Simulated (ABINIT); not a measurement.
Crystal: Ca2AsI.

```
I As Ca
1.0
     2.19850    1.26930    7.43000
    -2.19850    1.26930    7.43000
     0.00000   -2.53861    7.43000
I As Ca
1 1 2
Direct
  0.00000 0.00000 0.00000
  0.50000 0.50000 0.50000
  0.76870 0.76870 0.76870
  0.23130 0.23130 0.23130
```

```yaml
Program: ABINIT 10.8.3 (patched build)
Task: single point
Functional: PBE
Potentials_or_basis: JTH PAW PBE v2.0
Cutoff: 517 eV
k_mesh: 7 × 7 × 7
Occupations: fermi-dirac, width 0.05 eV
Spin: no spin polarisation
```

On this cell: pressure 0.2 GPa; largest force 0.010 eV/Å; band gap on the k mesh 1.59 eV, indirect (least direct gap 1.88 eV).

The same run follows on a disturbed copy (atoms moved at random, drawn with an rms of 0.05 Å):

```xyz
4
Lattice="2.1985 1.2693 7.4300 -2.1985 1.2693 7.4300 0.0000 -2.5386 7.4300" Properties=species:S:1:pos:R:3 pbc="T T T"
I     0.0028   -0.0162    0.0141
As    0.0247   -0.0014   11.1449
Ca    0.0291    0.0263   17.1488
Ca    0.0429   -0.0301    5.1438
```

Task: What changes?

Result: The energy moves by +1.2 meV/atom; pressure 0.3 GPa; largest force 0.147 eV/Å; band gap on the k mesh 1.62 eV, indirect (least direct gap 1.90 eV).

Forces on the atoms (eV/Å):
```
I    0.021  0.013 -0.029
As   0.052 -0.007  0.022
Ca  -0.012 -0.100 -0.086
Ca  -0.061  0.094  0.094
```

Stress tensor (GPa, compression positive):
```
 0.31 -0.03 -0.07
-0.03  0.08  0.27
-0.07  0.27  0.56
```

Caveats: spin-orbit coupling is left out, which moves the levels of the heavy elements; an odd mesh through Γ misses points on the zone boundary, where band edges often lie.

Cost: of two timed runs behind this (PBE single point; inputs of 4 atoms), the shorter needed 6.4 min of wall time and the longer 24 min, on one thread of Arm Neoverse V1. Launch command: `abinit run.abi > log 2>&1`. The hosts were shared, so the times are rough.
